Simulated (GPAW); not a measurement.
A run of GPAW 26.7.0 is set up as follows.

File run.py:

```python
from ase import Atoms
from ase.filters import FrechetCellFilter
from ase.io import write
from ase.optimize import BFGS
from ase.units import GPa
from gpaw import GPAW, PW

atoms = Atoms(['Cd', 'Cd', 'O', 'O'],
              cell=[[3.6438946123, 0.0, 0.0],
                    [-1.8219473062, 3.155705303, 0.0],
                    [0.0, 0.0, 5.72849411]],
              scaled_positions=[[0.3333333333, 0.6666666667, 0.99866152],
                                [0.6666666667, 0.3333333333, 0.49866152],
                                [0.3333333333, 0.6666666667, 0.38623848],
                                [0.6666666667, 0.3333333333, 0.88623848]],
              pbc=True)

calc = GPAW(mode=PW(800),
            xc='PBE',
            kpts={'size': (5, 5, 3), 'gamma': True},
            occupations={'name': 'fermi-dirac', 'width': 0.05},
            nbands=31,
            convergence={'density': 1e-05, 'forces': 0.0001},
            maxiter=150,
            txt='gpaw.txt')
atoms.calc = calc
opt = BFGS(FrechetCellFilter(atoms, scalar_pressure=30 * GPa), trajectory='relax.traj', logfile='-')
done = opt.run(fmax=0.02, steps=60)
calc.write('gs.gpw')
write('result.traj', atoms)
print('Converged:', done)
print('Cell:', atoms.cell.cellpar().round(4))
print('Volume:', round(atoms.get_volume(), 4))
print(atoms.get_scaled_positions().round(5))
```

Potentials or basis: GPAW PAW data sets (gpaw-data 1.2.1), pw.

Run with:

```bash
$ OMP_NUM_THREADS=1 python run.py
```

(1) What does it give for the relaxed cell?

(2) Predict the band gap on the k mesh.

(3) Predict the relaxed volume.

(4) Predict the space group after relaxing (to 0.05 Å).

Results:

(1) a = 3.665 Å, b = 3.665 Å, c = 4.520 Å, α = 90.00°, β = 90.00°, γ = 120.00°.

(2) 0.12 eV, direct.

(3) 13.14 Å³/atom.

(4) P6_3/mmc (No. 194).

Caveat: the k mesh is coarse; the real-space grid changes only in steps as the cell moves; the volume moved by over 15 % at a fixed basis, so the end points are rough.

Cost: the PBE cell relaxation behind this (4 atoms in its input) took 6.4 min of wall time on one thread of Arm Neoverse V2. The host was shared with other jobs, which can slow a run.
